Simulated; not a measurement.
Level of theory: DFT PBE, scalar-relativistic, plane waves, PAW, and for the lanthanide a 4f-in-core norm-conserving potential. Settings: cutoff 690 eV, Γ-centred meshes spaced at most about 0.3 Å⁻¹, and about 0.25 Å⁻¹ or finer for metals (2π included), Gaussian smearing. No spin polarisation.

These are static total energies at zero pressure.

Two relaxed structures of HoPt₂:

A.

```yaml
crystal:
  lattice:
    - [0.00000, 3.83258, 3.83258]
    - [3.83258, 0.00000, 3.83258]
    - [3.83258, 3.83258, 0.00000]
  atoms:
    - { symbol: Ho, position: [0.00000, 0.00000, 0.00000] }
    - { symbol: Ho, position: [0.25000, 0.25000, 0.25000] }
    - { symbol: Pt, position: [0.62500, 0.62500, 0.62500] }
    - { symbol: Pt, position: [0.12500, 0.62500, 0.62500] }
    - { symbol: Pt, position: [0.62500, 0.62500, 0.12500] }
    - { symbol: Pt, position: [0.62500, 0.12500, 0.62500] }
```

B.

```yaml
crystal:
  lattice:
    - [4.43430, 0.00000, 0.00000]
    - [-2.21715, 3.84022, 0.00000]
    - [0.00000, 0.00000, 3.63911]
  atoms:
    - { symbol: Ho, position: [0.00000, 0.00000, 0.50000] }
    - { symbol: Pt, position: [0.33333, 0.66667, 0.00000] }
    - { symbol: Pt, position: [0.66667, 0.33333, 0.00000] }
```

Question: Which is lower in energy, and by how much?

Answer: A is lower, by 150 meV/atom. A has the cubic Laves (C15) type, space group Fd-3m (No. 227), 18.8 Å³/atom and no gap on its mesh; B has space group P6/mmm (No. 191), 20.7 Å³/atom and no gap. Counting all near atoms (those within 1.25 times the shortest distance at each site; a plus sign parts nearer from farther groups), A has Ho 16, Pt 6+6 and B has Ho 12+2, Pt 3+6. The denser one is the lower, and pressure would at first widen the difference. Origin: A, reached from a cell as deposited in COD, among other starts; B, invented.

These runs have no spin–orbit coupling, which can matter for Pt. Cells relaxed within their symmetry can be saddle points.

The lanthanide is trivalent by construction, without f bands, f moments or other valences.
